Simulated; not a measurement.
**Calculated with an electronic-structure code: RbZn₄As₃, settings compared**

The input file (plane waves):

```yaml
crystal:
  lattice:
    - [4.157666, 0.0, 0.0]
    - [0.0, 4.157666, 0.0]
    - [0.0, 0.0, 10.320906]
  atoms:
    - { symbol: Rb, position: [0.0, 0.0, 0.5] }
    - { symbol: Zn, position: [0.0, 0.5, 0.15912] }
    - { symbol: Zn, position: [0.5, 0.0, 0.15912] }
    - { symbol: Zn, position: [0.0, 0.5, 0.84088] }
    - { symbol: Zn, position: [0.5, 0.0, 0.84088] }
    - { symbol: As, position: [0.5, 0.5, 0.29233] }
    - { symbol: As, position: [0.5, 0.5, 0.70767] }
    - { symbol: As, position: [0.0, 0.0, 0.0] }
  symmetry: { tolerance: 0.0003 }
kpoints:
  mp_grid: { grid: [4, 4, 2], shift: [0, 0, 0] }
magnetization:
  spin_polarized: false
scf:
  occupations: { method: cold, width: 0.0116 }
hamiltonian:
  pseudopotentials: { kind: paw }
  xc: r2scan
basis:
  ecutwfc: 500
output:
  forces: true
  stress: true
  eigenvalues: true
```

The command:

```bash
dft run input.yaml --threads 1 --pin off --max-ram 2560MiB --backend cpu --events-out ev --progress --plain --runs-dir out
```

Origin of the cell: a database entry, scaled a little.

Output of this run (shortened):

```
SCF iter   1: F=—  HF=-31177.374752 eV  Δρ=1.52e-2  dr2=2.32e-1  dr2_τ=1.51e-2  defer=1
SCF iter   2: F=—  HF=-31177.365349 eV  S|Δr|=    0.00e0  Δρ=2.67e-3  dr2=2.24e-2  dr2_τ=8.84e-4  defer=67
SCF iter   3: F=—  HF=-31177.360941 eV  S|Δr|=    0.00e0  Δρ=3.44e-3  dr2=1.33e-2  dr2_τ=8.15e-5  defer=43
SCF iter   4: F=—  HF=-31177.359335 eV  S|Δr|=    0.00e0  Δρ=6.05e-4  dr2=8.75e-4  dr2_τ=1.44e-5  defer=43
SCF iter   5: F=—  HF=-31177.359284 eV  S|Δr|=    0.00e0  Δρ=2.49e-4  dr2=1.09e-4  dr2_τ=1.82e-6  defer=43
SCF iter   6: F=—  HF=-31177.359375 eV  S|Δr|=    0.00e0  Δρ=9.32e-5  dr2=1.88e-5  dr2_τ=2.53e-7  defer=43
SCF iter   7: F=—  HF=-31177.359372 eV  S|Δr|=    0.00e0  Δρ=2.17e-5  dr2=7.03e-7  dr2_τ=6.99e-9  defer=43
SCF iter   8: F=-31177.359373 eV  HF=-31177.359373 eV  S|Δr|=    0.00e0  Δρ=5.15e-6  dr2=8.00e-8  dr2_τ=7.71e-10
SCF 1 converged in 8 iterations: F = -31177.359373 eV  dr2 = 8.00e-8
SCF converged after 8 iterations
Stability not checked: this state was not tested for a lower state beside it, because cold or Methfessel-Paxton smearing, or corrected tetrahedra, fill the levels in a way that the test cannot read (fill_not_monotonic; […]
Free energy (F): -31177.359373 eV
Harris-Foulkes:  -31177.359373 eV  (|F-HF|=1.42e-8)
Internal energy: -31177.359373 eV  (E = F + TS)
E sigma→0 (E₀):  -31177.359373 eV
Fermi energy:    8.319569 eV
--- Per-component energies (eV) ---
  E_band       = -787.637693
  E_kinetic    = 1026.220028
  E_local      = -16108.395286  (includes V_loc(G=0)·N_el)
  E_nonlocal   = 631.320892
  E_hartree    = 7633.070906
  E_xc         = -844.133717
  E_vxc        = -619.767950  (∫ρ·V_xc dr)
  E_paw        = -15576.475394  (= ΣΔE_a)
  E_vpaw       = -1016.378069  (= ΣTr[D̂ρ^β])
  E_aug_tail   = -0.000238  (compensation charges beyond the density's cutoff)
  E_vtau       = 33.218919  (kinetic-family band-sum trace: ∫τ·v_τ [+ j·A + Jᵃ·Aᵃ] dr)
  E_ewald      = -7933.716938
  E_core_change = -5.249626  (= ΣΔE_core)
  E_smearing   = 0.000000  (= −TS)
  Σ components = -31177.359373   (vs F -31177.359373, Δ=0.00e0)
--- Forces (eV/Å), atoms counted from 1 ---
[… 3 lines left out …]
  atom   4  Zn     0.000000     0.000000     0.011274
  atom   5  Zn     0.000000     0.000000     0.011274
  atom   6  As     0.000000     0.000000    -0.118043
  atom   7  As     0.000000     0.000000     0.118043
  atom   8  As     0.000000    -0.000000     0.000000
  max |Σ_I F_I| component: 1.11e-16 eV/Å
--- Stress (GPa, compression-positive) ---
        0.028065       0.000000       0.000000
        0.000000       0.028065       0.000000
        0.000000       0.000000      -0.120891
  P = ⅓ Tr σ = -0.0216 GPa (-0.216 kbar)
```

The same input was run again with these changes:

1. `accuracy` default → medium; `hamiltonian.pseudopotentials` { kind: paw } → { kind: nc }
2. `hamiltonian.xc` r2scan → rpbe; `scf.initial_density.chi_scale` default → 0.1
3. `scf.occupations.method` cold → fermi_dirac; `scf.occupations.width` 0.0116 → 0.1; `magnetization` { spin_polarized: false } → { spin_polarized: true } (starts: flip); typed moments: none
4. `magnetization` { spin_polarized: false } → { spin_polarized: true, spin_orbit: true }; `hamiltonian.pseudopotentials` { kind: paw } → { kind: nc }; `scf.max_iter` default → 75; typed moments: none

| run | end | SCF iterations | P (GPa) | max force component (eV/Å) | moment (μB) | ΔE(σ→0) (meV/atom) |
| --- | --- | --- | --- | --- | --- | --- |
| base | converged | 8 | -0.02 | 0.118 | – | 0 |
| 1 | converged | 14 | -7.65 | 1.400 | – | – |
| 2 | converged | 12 | 4.16 | 0.316 | – | – |
| 3 | converged | 12 | -0.01 | 0.126 | 0.00 | 0.31 |
| 4 | input refused | 0 | – | – | – | – |

Energies are compared only where functional, datasets, charge and starting cell are the same.

Run 1: the cutoff lies below the datasets' advice.
Run 2: forces of this functional can be a tenth off on datasets made under PBE; the k mesh is coarse if the cell is a metal.
Run 3: spin is on but no moment was typed; the k mesh is coarse if the cell is a metal.

The base run ran for 17 s on 1 thread of Arm Neoverse V2 (shared host), peak memory 0.81 GiB, from the program's own first density.
